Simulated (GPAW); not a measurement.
# Si (P6/mmm) in GPAW: a series of runs

One crystal, Si, is run at these levels: PBEsol, PBEsol+D3, PBEsol+D3(BJ); tasks: relaxation of cell and atoms.

All numbers are computed with GPAW 26.7.0; they aren't measurements. Logs are shortened: lines on timing, memory, paths and dates and some standing lists are left out, and cuts for length are marked. The log counts tension as positive stress, the text compression.

## 1. Starting point

The structure is hexagonal, space group P6/mmm (No. 191). Conventional cell: a = 2.621 Å, b = 2.621 Å, c = 2.466 Å, α = 90.00°, β = 90.00°, γ = 120.00°. Si (site symmetry 6/mmm) has 8 Si at 2.47 to 2.62 Å as nearest neighbours.

This isn't the form of Si at room conditions, which is diamond.

## 2. Relaxation of cell and atoms, PBEsol

Contents of run.py:

```python
from ase import Atoms
from ase.filters import FrechetCellFilter
from ase.io import write
from ase.optimize import BFGS
from gpaw import GPAW, PW, setup_paths

setup_paths.insert(0, '.')

atoms = Atoms(['Si'],
              cell=[[2.6205428149, 0.0, 0.0],
                    [-1.3102714075, 2.2694566494, 0.0],
                    [0.0, 0.0, 2.46635439]],
              scaled_positions=[[0.0, 0.0, 0.0]],
              pbc=True)

calc = GPAW(mode=PW(600),
            xc='PBEsol',
            kpts={'size': (12, 12, 11), 'gamma': True},
            occupations={'name': 'fermi-dirac', 'width': 0.05},
            nbands=8,
            convergence={'density': 1e-05, 'forces': 0.0001},
            maxiter=150,
            txt='gpaw.txt')
atoms.calc = calc
opt = BFGS(FrechetCellFilter(atoms), trajectory='relax.traj', logfile='-')
done = opt.run(fmax=0.02, steps=60)
calc.write('gs.gpw')
write('result.traj', atoms)
print('Converged:', done)
print('Cell:', atoms.cell.cellpar().round(4))
print('Volume:', round(atoms.get_volume(), 4))
print(atoms.get_scaled_positions().round(5))
```

Potentials or basis: PAW data sets generated in the run's folder for this functional, pw.

Command:

```
$ gpaw-setup -f PBEsol Si
$ OMP_NUM_THREADS=1 python run.py
```

gpaw.txt:

```text
__  _  _
 | _ |_)|_||  |
 |__||  | ||/\| - 26.7.0

Input parameters:
  mode=PW(ecut=600.0),
  convergence={'density': 1e-05, 'forces': 0.0001},
  kpts=MonkhorstPack(size=(12, 12, 11), gamma=True),
  maxiter=150,
  nbands=8,
  occupations=Occupations(name='fermi-dirac', width=0.05),
  xc=XC(name='PBEsol')

Diagonalizing LCAO Hamiltonian
Converting LCAO to pw mode

       Si

Atoms  # Å, Bohr magnetons
|   | symbol |        x |        y |        z |    initial magnetic moments |
|---|--------|----------|----------|----------|-----------------------------|
| 0 |     Si | 0.000000 | 0.000000 | 0.000000 | ( 0.0000,  0.0000,  0.0000) |

Unit cell  # Å
| periodic |         x |        y |        z |  lengths |     angles |
|----------|-----------|----------|----------|----------|------------|
|      yes |  2.620543 | 0.000000 | 0.000000 | 2.620543 |  90.000000 |
|      yes | -1.310271 | 2.269457 | 0.000000 | 2.620543 |  90.000000 |
|      yes |  0.000000 | 0.000000 | 2.466354 | 2.466354 | 120.000000 |

Number of symmetries: 24
Symmetry operations  # r_c * U_cc + t_c -> r_c
|    | kind |            matrix            |
|----|------|------------------------------|
|  0 |  σ   |  1, 1, 0,  0,-1, 0,  0, 0, 1 |
|  1 |  C2  |  1, 1, 0,  0,-1, 0,  0, 0,-1 |
|  2 |  C6  |  1, 1, 0, -1, 0, 0,  0, 0, 1 |
|  3 |  S6  |  1, 1, 0, -1, 0, 0,  0, 0,-1 |
|  4 |  E   |  1, 0, 0,  0, 1, 0,  0, 0, 1 |
|  5 |  σ   |  1, 0, 0,  0, 1, 0,  0, 0,-1 |
|  6 |  σ   |  1, 0, 0, -1,-1, 0,  0, 0, 1 |
|  7 |  C2  |  1, 0, 0, -1,-1, 0,  0, 0,-1 |
|  8 |  σ   |  0, 1, 0,  1, 0, 0,  0, 0, 1 |
|  9 |  C2  |  0, 1, 0,  1, 0, 0,  0, 0,-1 |
| 10 |  C3  |  0, 1, 0, -1,-1, 0,  0, 0, 1 |
| 11 |  S3  |  0, 1, 0, -1,-1, 0,  0, 0,-1 |
| 12 |  C6  |  0,-1, 0,  1, 1, 0,  0, 0, 1 |
| 13 |  S6  |  0,-1, 0,  1, 1, 0,  0, 0,-1 |
| 14 |  σ   |  0,-1, 0, -1, 0, 0,  0, 0, 1 |
| 15 |  C2  |  0,-1, 0, -1, 0, 0,  0, 0,-1 |
| 16 |  σ   | -1, 0, 0,  1, 1, 0,  0, 0, 1 |
| 17 |  C2  | -1, 0, 0,  1, 1, 0,  0, 0,-1 |
| 18 |  C2  | -1, 0, 0,  0,-1, 0,  0, 0, 1 |
| 19 |  i   | -1, 0, 0,  0,-1, 0,  0, 0,-1 |
| 20 |  C3  | -1,-1, 0,  1, 0, 0,  0, 0, 1 |
| 21 |  S3  | -1,-1, 0,  1, 0, 0,  0, 0,-1 |
| 22 |  σ   | -1,-1, 0,  0, 1, 0,  0, 0, 1 |
| 23 |  C2  | -1,-1, 0,  0, 1, 0,  0, 0,-1 |

BZ-sampling:
  Number of BZ points: 1584
  Number of IBZ points: 114

  Monkhorst-Pack size: [12, 12, 11]
  Monkhorst-Pack shift: [0.041666666666666664, 0.041666666666666664, 0.0]

K-points  # in reciprocal-cell coordinates
|     |                                coordinates |     weight |
|-----|--------------------------------------------|------------|
|   0 | ( -0.00000000,  -0.00000000,   0.00000000) | 0.00063131 |
|   1 | ( -0.00000000,  -0.00000000,   0.09090909) | 0.00126263 |
|   2 | ( -0.00000000,  -0.00000000,   0.18181818) | 0.00126263 |
|   3 | ( -0.00000000,  -0.00000000,   0.27272727) | 0.00126263 |
|   4 | ( -0.00000000,  -0.00000000,   0.36363636) | 0.00126263 |
|   5 | ( -0.00000000,  -0.00000000,   0.45454545) | 0.00126263 |
|   6 | (  0.08333333,  -0.00000000,   0.00000000) | 0.00378788 |
|   7 | (  0.08333333,  -0.00000000,   0.09090909) | 0.00757576 |
|   8 | (  0.08333333,  -0.00000000,   0.18181818) | 0.00757576 |
|   9 | (  0.08333333,  -0.00000000,   0.27272727) | 0.00757576 |
| ... |                                            |            |
| 113 | (  0.50000000,   0.50000000,   0.45454545) | 0.00378788 |
[... 102 lines left out ...]
Energy contributions:
  Kinetic:           5.976093
  Coulomb:          -4.263047
  Zero:             -0.019048
  External:          0.000000
  Xc:               -7.237718
  Entropy:          -0.003147
  Spinorbit:         0.000000
  ----------------------------
  Free energy:      -5.546868
  Extrapolated:     -5.545295

dipole moment: (-2.856910, -4.948313, -5.377628)  # |e|*Ang

Fermi level: 8.907
Eigenvalues  # (at kpt = [-0.000, -0.000, 0.000])
| band index |      eig [eV] | occ [0-2] |
|------------|---------------|-----------|
|          0 |        -5.210 |     2.000 |
|          1 |        16.467 |     0.000 |
|          2 |        16.951 |     0.000 |
|          3 |        19.311 |     0.000 |
|          4 |        19.311 |     0.000 |
|          5 |        21.211 |     0.000 |
|          6 |        21.211 |     0.000 |
|          7 |        26.762 |     0.000 |

No gap
No difference between direct/indirect transitions

Stress tensor  # eV/Ang^3
|        x |        y |         z |
|----------|----------|-----------|
| 0.002809 | 0.000000 |  0.000000 |
| 0.000000 | 0.002809 |  0.000000 |
| 0.000000 | 0.000000 | -0.025013 |

Forces  # eV/Ang
|       x |        y |       z |
|---------|----------|---------|
| 0.00000 | -0.00000 | 0.00000 |  # Si   0

Interpolating wave functions to new cell

       Si

Atoms  # Å, Bohr magnetons
|   | symbol |        x |         y |        z |    initial magnetic moments |
|---|--------|----------|-----------|----------|-----------------------------|
| 0 |     Si | 0.000000 | -0.000000 | 0.000000 | ( 0.0000,  0.0000,  0.0000) |

Unit cell  # Å
| periodic |         x |         y |        z |  lengths |     angles |
|----------|-----------|-----------|----------|----------|------------|
|      yes |  2.619001 | -0.000000 | 0.000000 | 2.619001 |  90.000000 |
|      yes | -1.309500 |  2.268121 | 0.000000 | 2.619001 |  90.000000 |
|      yes |  0.000000 |  0.000000 | 2.479315 | 2.479315 | 120.000000 |

Number of symmetries: 24
Symmetry operations  # r_c * U_cc + t_c -> r_c
|    | kind |            matrix            |
|----|------|------------------------------|
|  0 |  σ   |  1, 1, 0,  0,-1, 0,  0, 0, 1 |
|  1 |  C2  |  1, 1, 0,  0,-1, 0,  0, 0,-1 |
|  2 |  C6  |  1, 1, 0, -1, 0, 0,  0, 0, 1 |
|  3 |  S6  |  1, 1, 0, -1, 0, 0,  0, 0,-1 |
|  4 |  E   |  1, 0, 0,  0, 1, 0,  0, 0, 1 |
|  5 |  σ   |  1, 0, 0,  0, 1, 0,  0, 0,-1 |
|  6 |  σ   |  1, 0, 0, -1,-1, 0,  0, 0, 1 |
|  7 |  C2  |  1, 0, 0, -1,-1, 0,  0, 0,-1 |
|  8 |  σ   |  0, 1, 0,  1, 0, 0,  0, 0, 1 |
|  9 |  C2  |  0, 1, 0,  1, 0, 0,  0, 0,-1 |
| 10 |  C3  |  0, 1, 0, -1,-1, 0,  0, 0, 1 |
| 11 |  S3  |  0, 1, 0, -1,-1, 0,  0, 0,-1 |
| 12 |  C6  |  0,-1, 0,  1, 1, 0,  0, 0, 1 |
| 13 |  S6  |  0,-1, 0,  1, 1, 0,  0, 0,-1 |
| 14 |  σ   |  0,-1, 0, -1, 0, 0,  0, 0, 1 |
| 15 |  C2  |  0,-1, 0, -1, 0, 0,  0, 0,-1 |
| 16 |  σ   | -1, 0, 0,  1, 1, 0,  0, 0, 1 |
| 17 |  C2  | -1, 0, 0,  1, 1, 0,  0, 0,-1 |
| 18 |  C2  | -1, 0, 0,  0,-1, 0,  0, 0, 1 |
| 19 |  i   | -1, 0, 0,  0,-1, 0,  0, 0,-1 |
| 20 |  C3  | -1,-1, 0,  1, 0, 0,  0, 0, 1 |
| 21 |  S3  | -1,-1, 0,  1, 0, 0,  0, 0,-1 |
| 22 |  σ   | -1,-1, 0,  0, 1, 0,  0, 0, 1 |
| 23 |  C2  | -1,-1, 0,  0, 1, 0,  0, 0,-1 |

BZ-sampling:
  Number of BZ points: 1584
  Number of IBZ points: 114

  Monkhorst-Pack size: [12, 12, 11]
  Monkhorst-Pack shift: [0.041666666666666664, 0.041666666666666664, 0.0]

K-points  # in reciprocal-cell coordinates
|     |                                coordinates |     weight |
|-----|--------------------------------------------|------------|
|   0 | ( -0.00000000,  -0.00000000,   0.00000000) | 0.00063131 |
|   1 | ( -0.00000000,  -0.00000000,   0.09090909) | 0.00126263 |
|   2 | ( -0.00000000,  -0.00000000,   0.18181818) | 0.00126263 |
|   3 | ( -0.00000000,  -0.00000000,   0.27272727) | 0.00126263 |
|   4 | ( -0.00000000,  -0.00000000,   0.36363636) | 0.00126263 |
|   5 | ( -0.00000000,  -0.00000000,   0.45454545) | 0.00126263 |
|   6 | (  0.08333333,  -0.00000000,   0.00000000) | 0.00378788 |
|   7 | (  0.08333333,  -0.00000000,   0.09090909) | 0.00757576 |
|   8 | (  0.08333333,  -0.00000000,   0.18181818) | 0.00757576 |
|   9 | (  0.08333333,  -0.00000000,   0.27272727) | 0.00757576 |
| ... |                                            |            |
| 113 | (  0.50000000,   0.50000000,   0.45454545) | 0.00378788 |
[... 101 lines left out ...]
Energy contributions:
  Kinetic:           5.771245
  Coulomb:          -4.107744
  Zero:             -0.018843
  External:          0.000000
  Xc:               -7.190377
  Entropy:          -0.002658
  Spinorbit:         0.000000
  ----------------------------
  Free energy:      -5.548377
  Extrapolated:     -5.547048

dipole moment: (-2.855426, -4.945744, -5.406261)  # |e|*Ang

Fermi level: 8.849
Eigenvalues  # (at kpt = [-0.000, -0.000, 0.000])
| band index |      eig [eV] | occ [0-2] |
|------------|---------------|-----------|
|          0 |        -5.226 |     2.000 |
|          1 |        16.353 |     0.000 |
|          2 |        16.692 |     0.000 |
|          3 |        19.328 |     0.000 |
|          4 |        19.328 |     0.000 |
|          5 |        21.206 |     0.000 |
|          6 |        21.206 |     0.000 |
|          7 |        26.762 |     0.000 |

No gap
No difference between direct/indirect transitions

Stress tensor  # eV/Ang^3
|        x |        y |         z |
|----------|----------|-----------|
| 0.001952 | 0.000000 |  0.000000 |
| 0.000000 | 0.001952 |  0.000000 |
| 0.000000 | 0.000000 | -0.012841 |

Forces  # eV/Ang
|        x |        y |       z |
|----------|----------|---------|
| -0.00000 | -0.00000 | 0.00000 |  # Si   0

Interpolating wave functions to new cell

       Si

Atoms  # Å, Bohr magnetons
|   | symbol |         x |         y |         z |    initial magnetic moments |
|---|--------|-----------|-----------|-----------|-----------------------------|
| 0 |     Si | -0.000000 | -0.000000 | -0.000000 | ( 0.0000,  0.0000,  0.0000) |

Unit cell  # Å
| periodic |         x |         y |        z |  lengths |     angles |
|----------|-----------|-----------|----------|----------|------------|
|      yes |  2.616756 | -0.000000 | 0.000000 | 2.616756 |  90.000000 |
|      yes | -1.308378 |  2.266177 | 0.000000 | 2.616756 |  90.000000 |
|      yes | -0.000000 |  0.000000 | 2.493354 | 2.493354 | 120.000000 |

Number of symmetries: 24
Symmetry operations  # r_c * U_cc + t_c -> r_c
|    | kind |            matrix            |
|----|------|------------------------------|
|  0 |  σ   |  1, 1, 0,  0,-1, 0,  0, 0, 1 |
|  1 |  C2  |  1, 1, 0,  0,-1, 0,  0, 0,-1 |
|  2 |  C6  |  1, 1, 0, -1, 0, 0,  0, 0, 1 |
|  3 |  S6  |  1, 1, 0, -1, 0, 0,  0, 0,-1 |
|  4 |  E   |  1, 0, 0,  0, 1, 0,  0, 0, 1 |
|  5 |  σ   |  1, 0, 0,  0, 1, 0,  0, 0,-1 |
|  6 |  σ   |  1, 0, 0, -1,-1, 0,  0, 0, 1 |
|  7 |  C2  |  1, 0, 0, -1,-1, 0,  0, 0,-1 |
|  8 |  σ   |  0, 1, 0,  1, 0, 0,  0, 0, 1 |
|  9 |  C2  |  0, 1, 0,  1, 0, 0,  0, 0,-1 |
| 10 |  C3  |  0, 1, 0, -1,-1, 0,  0, 0, 1 |
| 11 |  S3  |  0, 1, 0, -1,-1, 0,  0, 0,-1 |
| 12 |  C6  |  0,-1, 0,  1, 1, 0,  0, 0, 1 |
| 13 |  S6  |  0,-1, 0,  1, 1, 0,  0, 0,-1 |
| 14 |  σ   |  0,-1, 0, -1, 0, 0,  0, 0, 1 |
| 15 |  C2  |  0,-1, 0, -1, 0, 0,  0, 0,-1 |
| 16 |  σ   | -1, 0, 0,  1, 1, 0,  0, 0, 1 |
| 17 |  C2  | -1, 0, 0,  1, 1, 0,  0, 0,-1 |
| 18 |  C2  | -1, 0, 0,  0,-1, 0,  0, 0, 1 |
| 19 |  i   | -1, 0, 0,  0,-1, 0,  0, 0,-1 |
| 20 |  C3  | -1,-1, 0,  1, 0, 0,  0, 0, 1 |
| 21 |  S3  | -1,-1, 0,  1, 0, 0,  0, 0,-1 |
| 22 |  σ   | -1,-1, 0,  0, 1, 0,  0, 0, 1 |
| 23 |  C2  | -1,-1, 0,  0, 1, 0,  0, 0,-1 |

BZ-sampling:
  Number of BZ points: 1584
  Number of IBZ points: 114

  Monkhorst-Pack size: [12, 12, 11]
  Monkhorst-Pack shift: [0.041666666666666664, 0.041666666666666664, 0.0]

K-points  # in reciprocal-cell coordinates
|     |                                coordinates |     weight |
|-----|--------------------------------------------|------------|
|   0 | ( -0.00000000,  -0.00000000,   0.00000000) | 0.00063131 |
|   1 | ( -0.00000000,  -0.00000000,   0.09090909) | 0.00126263 |
|   2 | ( -0.00000000,  -0.00000000,   0.18181818) | 0.00126263 |
|   3 | ( -0.00000000,  -0.00000000,   0.27272727) | 0.00126263 |
|   4 | ( -0.00000000,  -0.00000000,   0.36363636) | 0.00126263 |
|   5 | ( -0.00000000,  -0.00000000,   0.45454545) | 0.00126263 |
|   6 | (  0.08333333,  -0.00000000,   0.00000000) | 0.00378788 |
|   7 | (  0.08333333,  -0.00000000,   0.09090909) | 0.00757576 |
|   8 | (  0.08333333,  -0.00000000,   0.18181818) | 0.00757576 |
|   9 | (  0.08333333,  -0.00000000,   0.27272727) | 0.00757576 |
| ... |                                            |            |
| 113 | (  0.50000000,   0.50000000,   0.45454545) | 0.00378788 |
[... 101 lines left out ...]
Energy contributions:
  Kinetic:           5.573182
  Coulomb:          -3.956009
  Zero:             -0.018661
  External:          0.000000
  Xc:               -7.145029
  Entropy:          -0.002381
  Spinorbit:         0.000000
  ----------------------------
  Free energy:      -5.548899
  Extrapolated:     -5.547708

dipole moment: (-2.853161, -4.941819, -5.437220)  # |e|*Ang

Fermi level: 8.790
Eigenvalues  # (at kpt = [-0.000, -0.000, 0.000])
| band index |      eig [eV] | occ [0-2] |
|------------|---------------|-----------|
|          0 |        -5.242 |     2.000 |
|          1 |        16.231 |     0.000 |
|          2 |        16.418 |     0.000 |
|          3 |        19.361 |     0.000 |
|          4 |        19.361 |     0.000 |
|          5 |        21.210 |     0.000 |
|          6 |        21.210 |     0.000 |
|          7 |        26.774 |     0.000 |

No gap
No difference between direct/indirect transitions

Stress tensor  # eV/Ang^3
|        x |        y |        z |
|----------|----------|----------|
| 0.000003 | 0.000000 | 0.000000 |
| 0.000000 | 0.000003 | 0.000000 |
| 0.000000 | 0.000000 | 0.000983 |

Forces  # eV/Ang
|       x |        y |       z |
|---------|----------|---------|
| 0.00000 | -0.00000 | 0.00000 |  # Si   0

# Writing to gs.gpw (mode='')
```

Wall time 26 s (1 thread of Intel Xeon Platinum 8259CL at 2.50GHz (Skylake/Cascade Lake), shared host); peak memory 0.16 GiB.

Results:

```
Free energy                            : -5.5489 eV
Relaxed volume                         : 14.79 Å³/atom
Relaxed cell                           : a = 2.617 Å, b = 2.617 Å, c = 2.493 Å, α = 90.00°, β = 90.00°, γ = 120.00°
Space group after relaxing (to 0.05 Å) : P6/mmm (No. 191)
Energy gained by relaxing              : 2.4 meV/atom
Ionic steps                            : 3
Pressure after relaxing                : -0.1 GPa
Band gap on the k mesh                 : none (metal or under the smearing width)
```

The path:
| step | energy change (eV) | largest force (eV/Å) | pressure (GPa) | volume (Å³) |
| --- | --- | --- | --- | --- |
| 1 | 0.0000 | 0.0000 | 1.04 | 14.67 |
| 2 | -0.0018 | 0.0000 | 0.48 | 14.73 |
| 3 | -0.0024 | 0.0000 | -0.05 | 14.79 |

Final structure:
```
CELL_PARAMETERS angstrom
2.61676 0.00000 0.00000
-1.30838 2.26618 0.00000
0.00000 0.00000 2.49335
ATOMIC_POSITIONS crystal
Si 0.00000 0.00000 0.00000
```

Caveat: the real-space grid changes only in steps as the cell moves.

## 3. Relaxation of cell and atoms, PBEsol+D3

Edit run.py of step 2 so:

```diff
@@ -1,2 +1,3 @@
 from ase import Atoms
+from ase.calculators.mixing import SumCalculator
 from ase.filters import FrechetCellFilter
@@ -4,2 +5,3 @@
 from ase.optimize import BFGS
+from dftd3.ase import DFTD3
 from gpaw import GPAW, PW, setup_paths
@@ -23,3 +25,3 @@
             txt='gpaw.txt')
-atoms.calc = calc
+atoms.calc = SumCalculator([calc, DFTD3(method='pbesol', damping='d3zero')])
 opt = BFGS(FrechetCellFilter(atoms), trajectory='relax.traj', logfile='-')
```

Potentials or basis: PAW data sets generated in the run's folder for this functional, pw.

Command:

```
$ gpaw-setup -f PBEsol Si
$ OMP_NUM_THREADS=1 python run.py
```

It took 33 s on 1 thread of Intel Xeon Platinum 8259CL at 2.50GHz (Skylake/Cascade Lake), shared host; peak memory 0.16 GiB.

It converged, with:

```yaml
Free_energy: -5.6913 eV
Relaxed_volume: 14.59 Å³/atom
Relaxed_cell: a = 2.604 Å, b = 2.604 Å, c = 2.484 Å, α = 90.00°, β = 90.00°, γ = 120.00°
Space_group_after_relaxing_to_0.05_Å: P6/mmm (No. 191)
Energy_gained_by_relaxing: 2.7 meV/atom
Ionic_steps: 4
Pressure_after_relaxing: 0.0 GPa
Band_gap_on_the_k_mesh: none (metal or under the smearing width)
Dispersion_energy_per_atom: -0.143 eV
```

The path:
```
step  energy change (eV)  largest force (eV/Å)  pressure (GPa)  volume (Å³)
   1              0.0000                0.0000           -0.57        14.67
   2             -0.0019                0.0000           -0.38        14.64
   3             -0.0027                0.0000           -0.05        14.59
   4             -0.0027                0.0000           -0.05        14.59
```

Final structure:
```yaml
crystal:
  lattice:
    - [2.60373, 0.00000, 0.00000]
    - [-1.30186, 2.25489, 0.00000]
    - [0.00000, 0.00000, 2.48435]
  atoms:
    - { symbol: Si, position: [0.00000, 0.00000, 0.00000] }
```

Levels at points of the mesh, in eV from the Fermi level:
| k point | band 1 | band 2 | band 3 | band 4 |
| --- | --- | --- | --- | --- |
| (0.00, 0.00, 0.00) | -14.15 | 7.44 | 7.68 | 10.75 |
| (0.50, 0.50, 0.00) | -7.49 | -6.81 | 5.42 | 6.68 |

Caveat: the real-space grid changes only in steps as the cell moves; pairwise dispersion overbinds metals, which lowers pressure and volume.

[end of part 1 of 2]
